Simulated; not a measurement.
As: the effect of functional

As:

```
CELL_PARAMETERS angstrom
1.84902 -5.57238 0.00000
1.84902 5.57238 0.00000
0.00000 0.00000 4.52882
ATOMIC_POSITIONS crystal
As 0.39000 0.61000 0.56000
As 0.89000 0.11000 0.94000
As 0.61000 0.39000 0.44000
As 0.11000 0.89000 0.06000
```

This isn't the form of As at room conditions, which is rhombohedral.

The cell isn't the ideal one: volume scaled by 1.04.

Alike in all runs:

```yaml
Program: an electronic-structure code
Task: single point
Potentials_or_basis: all-electron LAPW, scalar-relativistic
Basis_error_allowed: 0.002 eV/atom
k_mesh: 8 × 8 × 6
Occupations: fermi-dirac, width 0.05 eV
Spin: no spin polarisation
```

| functional | cutoff | gap on the mesh (eV) | pressure (GPa) | largest force (eV/Å) |
| --- | --- | --- | --- | --- |
| LDA | 266 eV (chosen from the basis error) | 0.08 | -4.3 | 0.45 |
| PBEsol | 265 eV (chosen from the basis error) | 0.09 | -2.8 | 0.34 |
| r2SCAN | 265 eV (chosen from the basis error) | ? | ? | ? |

**Question.** What does the run with functional r2SCAN give?

**Answer.** gap on the mesh 0.16 eV; pressure -1.3 GPa; largest force 0.64 eV/Å.

A k mesh can miss the band edges.

Runs at the PBE level aren't shown here.

Wall time of the runs with 4 atoms in the input: r2SCAN single point, 52 s; LDA single point, 53 s; PBEsol single point, 57 s. They ran on 2 threads of Arm Neoverse V1. Each time covers all that its run computed. The hosts were shared, so the times are rough. The program was a development build.
